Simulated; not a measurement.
Here is a calculation.

The input input.yaml:

```yaml
crystal:
  lattice:
    - [4.160937, 0.0, 0.0]
    - [0.0, 4.160937, 0.0]
    - [0.0, 0.0, 3.887643]
  atoms:
    - { symbol: Cu, position: [0.5, 0.0, 0.5] }
    - { symbol: Cu, position: [0.0, 0.5, 0.5] }
    - { symbol: Cu, position: [0.0, 0.0, 0.0] }
    - { symbol: O, position: [0.0, 0.0, 0.5] }
    - { symbol: O, position: [0.5, 0.0, 0.0] }
    - { symbol: O, position: [0.0, 0.5, 0.0] }
hamiltonian:
  xc: r2scan
  pseudopotentials: { kind: paw }
kpoints:
  mp_grid: { grid: [7, 7, 7] }
  band_path:
    path:
      - [[0.0, 0.0, 0.0], [0.0, 0.5, 0.0], [0.5, 0.5, 0.0], [0.0, 0.0, 0.0], [0.0, 0.0, 0.5], [0.0, 0.5, 0.5], [0.5, 0.5, 0.5], [0.0, 0.0, 0.5]]
      - [[0.0, 0.5, 0.0], [0.0, 0.5, 0.5]]
      - [[0.5, 0.5, 0.0], [0.5, 0.5, 0.5]]
    npoints: 14
scf:
  occupations: { method: fermi_dirac, width: 0.05 }
  n_extra_bands: 15
output:
  forces: true
  stress: true
  eigenvalues: true
  fatbands: false
```

Potentials or basis: built-in PAW.

Launch:

```bash
$ dft run input.yaml --threads 2 --pin off --max-ram 5632MiB --backend cpu --events-out ev --progress --plain --runs-dir out
```

**Question.** Predict the pressure.

**Answer.** -4.8 GPa.

**Question.** Predict the band gap on the k mesh.

**Answer.** None (metal or under the smearing width).

Stress tensor (GPa, compression positive):
```
-3.64  0.00  0.00
 0.00 -3.64  0.00
 0.00  0.00 -7.05
```

Caveat: an odd number of electrons without spin polarisation forces a metal; a magnetic or distorted state may lie lower; the run has no spin polarisation; semilocal functionals often make such compounds metallic where correlation or magnetic order opens a gap, which also shifts bond lengths; the PAW data sets come from PBE, with cores solved anew for the run's functional, which leaves a small shift of forces and pressure. With open d or f shells a metallic result of r2SCAN can be an artefact of self-interaction; +U or a hybrid may open a gap.

The r2SCAN band structure behind this (6 atoms in its input) took 21 s (wall time) on 2 threads of Arm Neoverse V1, with a peak memory of 0.55 GiB. The host was shared, and the program was a development build.
